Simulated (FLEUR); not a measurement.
# BiTeBr (P3m1) in FLEUR: band structure with LDA

Aim: the band structure of BiTeBr with LDA.

All numbers are computed with FLEUR MaX-R8.1 (later development tree); they aren't measurements. Logs are shortened: lines on timing, memory, paths and dates and some standing lists are left out, and cuts for length are marked.

**Experimental background.**

“Strongly spin-orbit coupled two-dimensional electron gas emerging near the surface of polar semiconductors”, 2012, arxiv:1212.1552 quotes, for a bulk crystal of BiTeBr: band gap 0.6 eV (optical).

The results are compared with them further down.

**1. The structure**

The structure is trigonal, space group P3m1 (No. 156). The conventional cell has a = 4.310 Å, b = 4.310 Å, c = 6.808 Å, α = 90.00°, β = 90.00°, γ = 120.00°. Bi (site symmetry 3m) is surrounded by 3 Te at 3.03 Å and 3 Br at 3.11 Å. Te (site symmetry 3m) has 3 Bi at 3.03 Å as nearest neighbours. Around Br (site symmetry 3m) lie 3 Bi at 3.11 Å.

The cell is a database's computed one.

**2. Band structure, LDA**

The input, inp.xml:

```xml
<?xml version="1.0" encoding="UTF-8" standalone="no"?>
<fleurInput fleurInputVersion="0.39">
   <comment>
      BiTeBr                                                                                              
   </comment>
   <calculationSetup>
      <cutoffs Kmax="4.1" Gmax="12.7" GmaxXC="12.7" numbands="0"/>
      <scfLoop itmax="60" minDistance="0.00001" maxIterBroyd="15" imix="Anderson" alpha="0.05" precondParam="0.0" spinf="2.0" sdNocoIR="T"/>
      <coreElectrons ctail="T" frcor="F" kcrel="0" coretail_lmax="0"/>
      <xcFunctional name="vwn" relativisticCorrections="F"/>
      <magnetism jspins="1"/>
      <soc l_soc="F" theta="0.0" phi="0.0" spav="F"/>
      <expertModes spex="0" secvar="F"/>
      <geometryOptimization l_f="F" forcealpha="1.0" forcemix="BFGS" epsdisp="0.00001" epsforce="0.00001"/>
      <ldaU l_linMix="F" mixParam="0.05" spinf="1.0"/>
   </calculationSetup>
   <cell>
      <bzIntegration valenceElectrons="60.0" mode="hist" fermiSmearingEnergy="0.00183747">
         <kPointListSelection listName="default-1"/>
         <!-- k-points included here -->
         <xi:include xmlns:xi="http://www.w3.org/2001/XInclude" href="kpts.xml"> </xi:include>
      </bzIntegration>
      <!-- symmetry operations included here -->
      <xi:include xmlns:xi="http://www.w3.org/2001/XInclude" href="sym.xml"> </xi:include>
      <bulkLattice scale="1.0">
         <bravaisMatrix>
[... 53 lines left out ...]
         <lo type="SCLO" l="1" n="4" eDeriv="2"/>
         <lo type="SCLO" l="3" n="4" eDeriv="2"/>
      </species>
   </atomSpecies>
   <atomGroups>
      <atomGroup species="Bismuth (Bi)">
         <relPos label="                   1">.0000000000 .0000000000 .0061479500</relPos>
         <force calculate="T" relaxXYZ="TTT"/>
      </atomGroup>
      <atomGroup species="Tellurium (Te)">
         <relPos label="                   2">1.000/3.000 -1.000/3.000 .2609319900</relPos>
         <force calculate="T" relaxXYZ="TTT"/>
      </atomGroup>
      <atomGroup species="Bromine (Br)">
         <relPos label="                   3">-1.000/3.000 1.000/3.000 -.2670799400</relPos>
         <force calculate="T" relaxXYZ="TTT"/>
      </atomGroup>
   </atomGroups>
   <output dos="F" band="F" slice="F">
      <checks vchk="F" cdinf="F"/>
      <bandDOS minEnergy="-.5*Htr" maxEnergy="0.5*Htr" sigma="0.015" storeEVData="T"/>
      <vacuumDOS vacdos="F" integ="F" star="F" nstars="0" locx1="0.0" locy1="0.0" locx2="0.0" locy2="0.0" nstm="0" tworkf="0.0"/>
      <unfoldingBand unfoldBand="F" supercellX="1" supercellY="1" supercellZ="1"/>
      <plotting iplot="0" polar="F">
         <plot TwoD="T" vec1="  1.0  0.0  0.0" vec2="  0.0  1.0  0.0" vec3="  0.0  0.0  1.0" zero="  0.0  0.0  0.0" file="plot"/>
      </plotting>
      <chargeDensitySlicing numkpt="0" minEigenval="0.0" maxEigenval="0.0" nnne="0" pallst="F"/>
      <specialOutput eonly="F"/>
      <moessbauerParams electricFieldGradient="T" isomerShift="T" coreHyperfine="T" valenceHyperfine="T"/>
      <magneticCircularDichroism mcd="F" energyLo="-10.0" energyUp="0.0"/>
   </output>
  <!-- We include the file relax.xml here to enable relaxations (see documentation) -->
  <xi:include xmlns:xi="http://www.w3.org/2001/XInclude" href="relax.xml"> <xi:fallback/> </xi:include>
</fleurInput>
```

The input, crystal.txt:

```
BiTeBr
&input cartesian=F /
4.3096251506  0.0000000000  0.0000000000
-2.1548125753  3.7322448612  0.0000000000
0.0000000000  0.0000000000  6.8077732200
1.8897261246
1.0 1.0 1.0

3
83 0.0000000000  0.0000000000  0.0061479500
52 0.3333333333  0.6666666667  0.2609319900
35 0.6666666667  0.3333333333  0.7329200600

&kpt div1=7 div2=7 div3=4 gamma=T /
```

The input, inp.xml (bands):

```
<?xml version="1.0" encoding="UTF-8" standalone="no"?>
<fleurInput fleurInputVersion="0.39">
   <comment>
      BiTeBr                                                                                              
   </comment>
   <calculationSetup>
      <cutoffs Kmax="4.1" Gmax="12.7" GmaxXC="12.7" numbands="0"/>
      <scfLoop itmax="60" minDistance="0.00001" maxIterBroyd="15" imix="Anderson" alpha="0.05" precondParam="0.0" spinf="2.0" sdNocoIR="T"/>
      <coreElectrons ctail="T" frcor="F" kcrel="0" coretail_lmax="0"/>
      <xcFunctional name="vwn" relativisticCorrections="F"/>
      <magnetism jspins="1"/>
      <soc l_soc="F" theta="0.0" phi="0.0" spav="F"/>
      <expertModes spex="0" secvar="F"/>
      <geometryOptimization l_f="F" forcealpha="1.0" forcemix="BFGS" epsdisp="0.00001" epsforce="0.00001"/>
      <ldaU l_linMix="F" mixParam="0.05" spinf="1.0"/>
   </calculationSetup>
   <cell>
      <bzIntegration valenceElectrons="60.0" mode="hist" fermiSmearingEnergy="0.00183747">
         <kPointListSelection listName="path-1"/>
         <!-- k-points included here -->
         <xi:include xmlns:xi="http://www.w3.org/2001/XInclude" href="kpts.xml"> </xi:include>
      </bzIntegration>
      <!-- symmetry operations included here -->
      <xi:include xmlns:xi="http://www.w3.org/2001/XInclude" href="sym.xml"> </xi:include>
      <bulkLattice scale="1.0">
         <bravaisMatrix>
[... 52 lines left out ...]
         <lo type="SCLO" l="0" n="4" eDeriv="2"/>
         <lo type="SCLO" l="1" n="4" eDeriv="2"/>
         <lo type="SCLO" l="3" n="4" eDeriv="2"/>
      </species>
   </atomSpecies>
   <atomGroups>
      <atomGroup species="Bismuth (Bi)">
         <relPos label="                   1">.0000000000 .0000000000 .0061479500</relPos>
         <force calculate="T" relaxXYZ="TTT"/>
      </atomGroup>
      <atomGroup species="Tellurium (Te)">
         <relPos label="                   2">1.000/3.000 -1.000/3.000 .2609319900</relPos>
         <force calculate="T" relaxXYZ="TTT"/>
      </atomGroup>
      <atomGroup species="Bromine (Br)">
         <relPos label="                   3">-1.000/3.000 1.000/3.000 -.2670799400</relPos>
         <force calculate="T" relaxXYZ="TTT"/>
      </atomGroup>
   </atomGroups>
   <output dos="F" band="T" slice="F">
      <checks vchk="F" cdinf="F"/>
      <bandDOS minEnergy="-.5*Htr" maxEnergy="0.5*Htr" sigma="0.015" storeEVData="T"/>
      <vacuumDOS vacdos="F" integ="F" star="F" nstars="0" locx1="0.0" locy1="0.0" locx2="0.0" locy2="0.0" nstm="0" tworkf="0.0"/>
      <unfoldingBand unfoldBand="F" supercellX="1" supercellY="1" supercellZ="1"/>
      <plotting iplot="0" polar="F">
         <plot TwoD="T" vec1="  1.0  0.0  0.0" vec2="  0.0  1.0  0.0" vec3="  0.0  0.0  1.0" zero="  0.0  0.0  0.0" file="plot"/>
      </plotting>
      <chargeDensitySlicing numkpt="0" minEigenval="0.0" maxEigenval="0.0" nnne="0" pallst="F"/>
      <specialOutput eonly="F"/>
      <moessbauerParams electricFieldGradient="T" isomerShift="T" coreHyperfine="T" valenceHyperfine="T"/>
      <magneticCircularDichroism mcd="F" energyLo="-10.0" energyUp="0.0"/>
   </output>
  <!-- We include the file relax.xml here to enable relaxations (see documentation) -->
  <xi:include xmlns:xi="http://www.w3.org/2001/XInclude" href="relax.xml"> <xi:fallback/> </xi:include>
</fleurInput>
```

Potentials or basis: all-electron, FLAPW.

Command:

```console
inpgen -f crystal.txt -profile fastHighL
# inp.xml edited to the form shown
mpirun -n 4 fleur_MPI -pe_per_kpt 1
mpirun -n 4 fleur_MPI -pe_per_kpt 1   # second run, on inp.xml (bands)
```

What it wrote:

```text
Welcome to FLEUR        (www.flapw.de)
      MaX-Release 8.1          (www.max-centre.eu)

 ========== k-point set info ==========
 Selected k-point list: default-1
 k-point list type: mesh
 7 x 7 x 4
 Number of k points: 28

 ------------Calculation Setup---------------------------
 Number of MPI-tasks      :            4
 Number of PE/node        :            4
 Number of OMP-threads    :            1
 Using exactly            1  PE per kpt
 Using exactly            1  PE per kpt
 k-points in parallel     :            4
 pe's per k-point         :            1
 No of k-point loops      :            7
 Using exactly            1  PE per kpt
 Using exactly            1  PE per kpt
 Eigenvalue solver        :       lapack
 Number of basis functions:         1006
 Approximate size of matrices (H+S) per k-point:         0.030 GB
 --------------------------------------------------------
 Iteration:     1   Distance:       7.82666426 me/bohr^3
 Iteration:     2   Distance:       7.27911063 me/bohr^3
 Iteration:     3   Distance:       3.58737576 me/bohr^3
 Iteration:     4   Distance:       1.81497378 me/bohr^3
 Iteration:     5   Distance:       1.09940818 me/bohr^3
 Iteration:     6   Distance:       0.46167682 me/bohr^3
 Iteration:     7   Distance:       0.30151833 me/bohr^3
 Iteration:     8   Distance:       0.15252232 me/bohr^3
 Iteration:     9   Distance:       0.03458782 me/bohr^3
 Iteration:    10   Distance:       0.03202754 me/bohr^3
 Iteration:    11   Distance:       0.00435288 me/bohr^3
 Iteration:    12   Distance:       0.00169175 me/bohr^3
 Iteration:    13   Distance:       0.00133529 me/bohr^3
 Iteration:    14   Distance:       0.00020559 me/bohr^3
 Iteration:    15   Distance:       0.00005268 me/bohr^3
 Iteration:    16   Distance:       0.00004676 me/bohr^3
 Iteration:    17   Distance:       0.00002828 me/bohr^3
 Iteration:    18   Distance:       0.00001231 me/bohr^3
 Iteration:    19   Distance:       0.00000396 me/bohr^3

 ********************************************************************
 Run finished successfully
 Stop message:
   all done
 ********************************************************************
```

Wall time 2.3 min (4 MPI ranks of Arm Neoverse V2, shared host).

What came out:

| Quantity | Value |
| --- | --- |
| Free energy | -842582.1879 eV |
| Band gap on the k mesh | 1.15 eV, direct |
| Band gap along the path | 1.10 eV, indirect (least direct gap 1.15 eV) |
| Valence electrons inside the program's atomic spheres | Bi 18.71; Te 19.66; Br 16.04 (radii Bi 2.66, Te 2.51, Br 2.66 bohr) |

Levels at the corners of the path, in eV from the valence-band top:
```tsv
point	band 28	band 29	band 30	band 31	band 32	band 33
Γ	-0.76	-0.55	-0.55	1.53	2.37	2.37
M	-1.95	-0.91	-0.60	1.90	3.00	3.93
K	-2.03	-1.65	-1.07	3.25	3.89	3.91
Γ	-0.76	-0.55	-0.55	1.53	2.37	2.37
A	-0.47	-0.47	-0.05	1.10	2.19	2.19
L	-1.51	-1.22	-1.07	2.52	2.84	3.42
H	-1.20	-0.80	-0.48	2.20	3.05	3.46
A	-0.47	-0.47	-0.05	1.10	2.19	2.19
L	-1.51	-1.22	-1.07	2.52	2.84	3.42
M	-1.95	-0.91	-0.60	1.90	3.00	3.93
K	-2.03	-1.65	-1.07	3.25	3.89	3.91
H	-1.20	-0.80	-0.48	2.20	3.05	3.46
```

Core levels (eV from the Fermi level):
```
atom                                                                                                                                                                                                                                                     levels
1 Bi  1s1/2 -90449.2, 2s1/2 -16234.8, 2p1/2 -15600.7, 2p3/2 -13282.8, 3s1/2 -3914.8, 3p1/2 -3628.0, 3p3/2 -3109.1, 4s1/2 -894.4, 3d3/2 -2638.3, 3d5/2 -2528.2, 4p1/2 -769.8, 4p3/2 -641.7, 5s1/2 -153.0, 4d3/2 -438.8, 4d5/2 -414.9, 4f5/2 -151.2, 4f7/2 -145.7
2 Te                                                                                                            1s1/2 -31565.9, 2s1/2 -4835.3, 2p1/2 -4532.3, 2p3/2 -4258.2, 3s1/2 -957.1, 3p1/2 -832.3, 3p3/2 -781.3, 4s1/2 -158.0, 3d3/2 -560.3, 3d5/2 -549.6
3 Br                                                                                                                                                      1s1/2 -13284.5, 2s1/2 -1722.9, 2p1/2 -1552.3, 2p3/2 -1504.9, 3s1/2 -230.3, 3p1/2 -170.9, 3p3/2 -164.1
```

Caveat: spin-orbit coupling is left out, which as a rule narrows the gap of such compounds by several tenths of an eV.

**3. Comparison with measurements**

Step 2. A measured gap of BiTeBr is 0.6 eV (optical; quoted in “Strongly spin-orbit coupled two-dimensional electron gas emerging near the surface of polar semiconductors”, 2012, arxiv:1212.1552); the calculated 1.10 eV misses it by +0.50 eV. Spin-orbit coupling on Bi, Br, Te is left out. The value is that of LDA, without temperature or zero-point motion. The cell is a database's relaxed one, not the measured one, which moves gaps too.
